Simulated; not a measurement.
Runs of the program on ZrSe3. The structure is monoclinic, space group P2_1/m (No. 11). The conventional cell has a = 5.411 Å, b = 3.749 Å, c = 9.444 Å, α = 90.00°, β = 97.48°, γ = 90.00°. Zr (site symmetry m) is surrounded by 8 Se at 2.72 to 2.87 Å. Se (site symmetry m) has 1 Se at 2.34 Å as nearest neighbours. Around Se (site symmetry m) lie 1 Se at 2.34 Å. Se (site symmetry m) is surrounded by 4 Zr at 2.72 to 2.87 Å.

```tsv
task	level	U	cell	points for each segment of the path	hubbard projectors	double counting	gap on the mesh (eV)	pressure (GPa)	largest force (eV/Å)
band structure	PBEsol+U	Zr d U = 2 eV	as given	10	ortho-atomic (the default)	fll (the default)	0.63	0.7	0.33
band structure	PBEsol+U	Zr d U = 5 eV	as given	10	ortho-atomic (the default)	fll (the default)	0.72	2.7	0.47
band structure	PBEsol+U	Zr d U = 1 eV	as given	10	ortho-atomic (the default)	fll (the default)	0.60	(b)	0.30
band structure	PBEsol+U	Zr d U = 8 eV	as given	10	ortho-atomic (the default)	fll (the default)	0.80	5.0	(a)
single point	PBEsol	-	as given	-	-	-	0.53	-0.4	0.27
band structure	PBEsol+U	Zr d U = 4 eV	as given	10	ortho-atomic (the default)	fll (the default)	0.69	2.0	0.41
relaxation of cell and atoms	PBEsol	-	relaxed	-	-	-	0.31	0.0	0.01
band structure	PBEsol	-	as given	10	-	-	0.53	-0.4	0.27
band structure	PBEsol+U	Zr d U = 6 eV	as given	10	ortho-atomic (the default)	fll (the default)	0.75	3.4	0.53
band structure	PBEsol+U	Zr d U = 3 eV	as given	10	ortho-atomic (the default)	fll (the default)	0.66	1.3	0.37
```

Alike in all rows: potentials or basis built-in PAW; no spin polarisation; k mesh 5 × 7 × 3; cutoff (eV) 420; smearing fermi-dirac 0.05 eV.

Q: Fill in the values left out.

A: (a) 0.67; (b) 0.1.

Caveats: this functional lacks dispersion, which binds the layers, so the pressure and a relaxed spacing across them are unreliable; the PAW data sets come from PBE, with cores solved anew for the run's functional, which leaves a small shift of forces and pressure; the k mesh misses the band edges, so the gap on the mesh is wider than the one along the path (some runs); odd divisions of the mesh miss points on the zone boundary, where band edges often lie, so the gap on the mesh can be too wide (some runs); the plane-wave basis is chosen anew once the cell has moved, so the energies of steps on either side of that aren't comparable (some runs).

A k mesh can miss the band edges, and the runs leave out spin-orbit coupling on Se, Zr.

Not every run made on this cell is shown here.

Wall times with 8 atoms in the input: PBEsol single point, 2.9 s; PBEsol cell relaxation, 23 s; PBEsol+U band structure (7 runs), 25 to 36 s each; PBEsol band structure, 30 s. They ran on 4 threads of Arm Neoverse V1 or Intel Xeon 6975P-C (Granite Rapids). Launch command: `dft run input.yaml --threads 4 --pin off --max-ram 11264MiB --backend cpu --events-out ev --progress --plain --runs-dir out`. The times give a sense of scale, and aren't a controlled comparison. The hosts were shared, so the times are rough. The program was a development build.
